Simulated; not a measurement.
# YSb: relaxation of cell and atoms with PBE

The system is YSb.

```
Sb Y
1.0
     0.00000    3.09500    3.09500
     3.09500    0.00000    3.09500
     3.09500    3.09500    0.00000
Sb Y
1 1
Cartesian
  0.0000 0.0000 0.0000
  3.0950 3.0950 3.0950
```

| Item | Value |
| --- | --- |
| Program | unnamed code |
| Task | relaxation of cell and atoms |
| Functional | PBE |
| Potentials or basis | built-in PAW |
| Cutoff | 420 eV (not typed: the program's choice for these potentials) |
| k mesh | 8 × 8 × 8 |
| Occupations | fermi-dirac, width 0.05 eV |
| Spin | no spin polarisation |

```yaml
Relaxed_volume: 29.87 Å³/atom
Relaxed_cell: a = 4.388 Å, b = 4.388 Å, c = 4.388 Å, α = 60.00°, β = 60.00°, γ = 60.00°
Space_group_after_relaxing_to_0.05_Å: Fm-3m (No. 225)
Energy_gained_by_relaxing: 0.3 meV/atom
Ionic_steps: 4
Pressure_after_relaxing: 0.0 GPa
Band_gap_on_the_k_mesh: none (metal or under the smearing width)
```

Step by step:
```
step  energy change (eV)  largest force (eV/Å)  volume (Å³)
   1              0.0000                0.0000        59.29
   2             -0.0002                0.0000        60.06
   3             -0.0006                0.0000        59.73
   4             -0.0006                0.0000        59.73
```

Final structure:
```cif
data_structure
_symmetry_space_group_name_H-M 'P 1'
_symmetry_Int_Tables_number 1
_cell_length_a 4.3878
_cell_length_b 4.3878
_cell_length_c 4.3878
_cell_angle_alpha 60.000
_cell_angle_beta 60.000
_cell_angle_gamma 60.000
_cell_volume 59.73
loop_
_atom_site_label
_atom_site_type_symbol
_atom_site_fract_x
_atom_site_fract_y
_atom_site_fract_z
_atom_site_occupancy
Sb1 Sb 0.00000 0.00000 0.00000 1
Y1 Y 0.50000 0.50000 0.50000 1
```

Levels at points of the mesh, in eV from the Fermi level:
```csv
k point,band 11,band 12,band 13,band 14,band 15,band 16
"(0.00, 0.00, 0.00)",0.73,0.73,0.73,1.12,1.12,1.12
"(0.00, 0.00, -0.50)",-4.14,-1.75,-1.75,2.89,2.89,3.14
"(0.00, -0.50, -0.50)",-2.86,-0.73,-0.73,-0.40,2.50,2.89
```

It took 3 s on 2 threads of Arm Neoverse V2 (shared host), peak memory 0.34 GiB.

Caveat: the plane-wave basis is chosen anew once the cell has moved, so the energies of steps on either side of that aren't comparable. Zero-point motion and thermal expansion aren't in these numbers.
